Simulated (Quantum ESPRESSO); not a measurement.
Set up this calculation in Quantum ESPRESSO 7.5, as the native input.

```
Task                : single point
Functional          : PBE
Potentials or basis : SSSP 1.3 efficiency PBE
Cutoff              : 748 eV
Density cutoff      : 5987 eV
k mesh              : 10 × 10 × 10
Occupations         : fermi-dirac, width 0.05 eV
Spin                : no spin polarisation
Mixing beta         : 0.5
Most SCF iterations : 120
SCF threshold       : 1.4e-09 Ry
```

B5W2:

```
W B
1.0
     1.50550    0.86920    6.97667
    -1.50550    0.86920    6.97667
     0.00000   -1.73840    6.97667
W B
2 5
Direct
  0.92500 0.92500 0.92500
  0.07500 0.07500 0.07500
  0.50000 0.50000 0.50000
  0.66700 0.66700 0.66700
  0.33300 0.33300 0.33300
  0.81400 0.81400 0.81400
  0.18600 0.18600 0.18600
```

One way to write it, as run:

pw.in

```
&CONTROL
  calculation = 'scf'
  prefix = 'pwscf'
  outdir = './tmp'
  pseudo_dir = './pseudo'
  tprnfor = .true.
  tstress = .true.
  disk_io = 'low'
/
&SYSTEM
  ibrav = 0
  nat = 7
  ntyp = 2
  ecutwfc = 55
  ecutrho = 440
  nbnd = 30
  occupations = 'smearing'
  smearing = 'fd'
  degauss = 0.00367493
/
&ELECTRONS
  conv_thr = 1.4d-09
  electron_maxstep = 120
  mixing_beta = 0.5
/
ATOMIC_SPECIES
W    183.8400 W_pbe_v1.2.uspp.F.UPF
B     10.8100 b_pbe_v1.4.uspp.F.UPF
CELL_PARAMETERS angstrom
   1.5055000000    0.8692008303    6.9766666667
  -1.5055000000    0.8692008303    6.9766666667
   0.0000000000   -1.7384016605    6.9766666667
ATOMIC_POSITIONS crystal
W      0.9250000000    0.9250000000    0.9250000000
W      0.0750000000    0.0750000000    0.0750000000
B      0.5000000000    0.5000000000    0.5000000000
B      0.6670000000    0.6670000000    0.6670000000
B      0.3330000000    0.3330000000    0.3330000000
B      0.8140000000    0.8140000000    0.8140000000
B      0.1860000000    0.1860000000    0.1860000000
K_POINTS automatic
10 10 10 0 0 0
```

pp_density.in

```
&INPUTPP
  prefix = 'pwscf'
  outdir = './tmp'
  filplot = 'density.dat'
  plot_num = 0
/
&PLOT
  nfile = 1
  filepp(1) = 'density.dat'
  iflag = 3
  output_format = 6
  fileout = 'density.cube'
/
```

pp_potential.in

```
&INPUTPP
  prefix = 'pwscf'
  outdir = './tmp'
  filplot = 'potential.dat'
  plot_num = 11
/
&PLOT
  nfile = 1
  filepp(1) = 'potential.dat'
  iflag = 3
  output_format = 6
  fileout = 'potential.cube'
/
```

Potentials or basis: SSSP 1.3 efficiency PBE.

Launch:

```console
$ OMP_NUM_THREADS=1 pw.x -in pw.in > pw.out
$ OMP_NUM_THREADS=1 pp.x -in pp_density.in > pp_density.out
$ OMP_NUM_THREADS=1 pp.x -in pp_potential.in > pp_potential.out
```

Results of the run:

The pressure is 28.1 GPa and the largest force is 0.510 eV/Å. The band gap on the k mesh is none (metal or under the smearing width).

Caveat: the pressure on the cell as given is tens of GPa.

Wall time 11 min on 1 thread of Arm Neoverse V2, on a shared host, peak memory 0.6 GiB.
